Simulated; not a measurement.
SrLu2O4, one structure, two calculations

Cell: a computed structure from the Materials Project (it need not be an observed phase).

Space group Cmcm (No. 63); a = 3.3126, b = 10.9466, c = 11.0249 Å.

| site | Wyckoff | site symmetry | x | y | z |
| --- | --- | --- | --- | --- | --- |
| Sr | 4c | m2m | 0.5000 | 0.1107 | 0.7500 |
| Lu | 8f | m.. | 0.5000 | 0.6340 | 0.4283 |
| O7 | 4b | 2/m.. | 0.5000 | 0.0000 | 0.5000 |
| O9 | 4c | m2m | 0.5000 | 0.5539 | 0.2500 |
| O10 | 8f | m.. | 0.5000 | 0.7362 | 0.6068 |

One atom of each set is listed; the run and its k-mesh use a cell of 14 atoms with edges of 5.72, 5.72, 11.02 Å.

First run. Method: Kohn–Sham DFT, PBE, plane waves and PAW, scalar-relativistic, 420 eV cutoff, Γ-centred 7×7×2 k-points, Fermi–Dirac smearing 0.02 eV.

```tsv
site	V_zz (10²¹ V/m²)	η
Sr	5.38	0.29
Lu	-16.90	0.76
O7	1.42	0.04
O9	1.06	0.69
O10	-1.83	0.30
```

Second run. The same atoms and settings, except that the functional is r2SCAN and the cutoff is 500 eV.

Q: What does the second run give?

A: 

```json
{"site": "Sr", "V_zz": "5.57", "η": "0.27", "change of V_zz": "+0.19"}
{"site": "Lu", "V_zz": "-17.31", "η": "0.76", "change of V_zz": "-0.41"}
{"site": "O7", "V_zz": "1.38", "η": "0.16", "change of V_zz": "-0.04"}
{"site": "O9", "V_zz": "1.04", "η": "0.67", "change of V_zz": "-0.02"}
{"site": "O10", "V_zz": "-1.81", "η": "0.31", "change of V_zz": "+0.02"}
```

The largest change of V_zz is on Lu, from -16.90 to -17.31. In per cent, |V_zz| changes by +4 on Sr, +2 on Lu, -3 to -1 on O (all sites that start above 0.5).

Without spin–orbit coupling the gradients at and beside Lu can be off by some per cent, at some sites by more.
For the first run: The largest force is 0.3 eV/Å, so the atoms aren't at the calculated equilibrium and relaxing them would move these values.

Time and hardware: of two timed runs behind this (inputs of 14 atoms), the shorter needed 72 s of wall time and the longer 2.3 min, on one thread of Arm Neoverse V1. Launch command: `dft run input.yaml --threads 1 --pin off --max-ram 2560MiB --backend cpu --events-out ev --progress --plain --runs-dir out`. The hosts were shared with other jobs. The program was a development build.
